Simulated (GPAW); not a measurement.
Crystal: BaH2.

```
Ba H
1.0
     4.46203    0.00000    0.00000
    -2.23101    3.86423    0.00000
     0.00000    0.00000    6.05529
Ba H
2 4
Direct
  0.33333 0.66667 0.25000
  0.66667 0.33333 0.75000
  0.00000 0.00000 0.00000
  0.00000 0.00000 0.50000
  0.66667 0.33333 0.25000
  0.33333 0.66667 0.75000
```

The cell comes from a database or a generator and needn't be the stable form of this composition.

```yaml
Program: GPAW 26.7.0
Task: relaxation of cell and atoms
Functional: PBEsol
Potentials_or_basis: PAW data sets generated in the run's folder for this functional
Cutoff: 600 eV
Basis: pw
k_mesh: 5 × 5 × 3
Occupations: fermi-dirac, width 0.05 eV
Spin: no spin polarisation
```

At the start: pressure -2.0 GPa; volume 17.40 Å³/atom.

Task: How do energy, volume and symmetry change on relaxing?

Result: Over 10 steps the energy falls by 6.7 meV/atom and the volume is 16.31 Å³/atom (-6.3 %); space group P6_3/mmc (No. 194, to 0.05 Å).

The path:
| step | energy change (eV) | largest force (eV/Å) | pressure (GPa) | volume (Å³) |
| --- | --- | --- | --- | --- |
| 1 | 0.0000 | 0.0000 | -1.95 | 104.41 |
| 2 | -0.0018 | 0.0000 | -1.91 | 104.25 |
| 3 | -0.0347 | 0.0001 | 0.12 | 98.24 |
| 4 | -0.0350 | 0.0001 | 0.00 | 98.55 |
| 5 | -0.0353 | 0.0000 | -0.05 | 98.67 |
| 6 | -0.0364 | 0.0000 | -0.22 | 98.99 |
| 7 | -0.0379 | 0.0001 | -0.33 | 99.08 |
| 8 | -0.0394 | 0.0002 | -0.30 | 98.72 |
| 9 | -0.0399 | 0.0002 | -0.14 | 98.14 |
| 10 | -0.0399 | 0.0002 | -0.02 | 97.83 |

Final structure:
```xyz
6
Lattice="4.4020 0.0000 0.0000 -2.2010 3.8123 0.0000 0.0000 0.0000 5.8298" Properties=species:S:1:pos:R:3 pbc="T T T"
Ba    0.0000    2.5415    1.4574
Ba    2.2010    1.2708    4.3724
H     0.0000    0.0000    0.0000
H     0.0000    0.0000    2.9149
H     2.2010    1.2708    1.4574
H     0.0000    2.5415    4.3724
```

Caveat: the real-space grid changes only in steps as the cell moves.

Cost: the PBEsol cell relaxation behind this (6 atoms in its input) needed 2.3 min on one thread of Intel Xeon at 2.6 GHz (Ice Lake). The host was shared with other jobs.
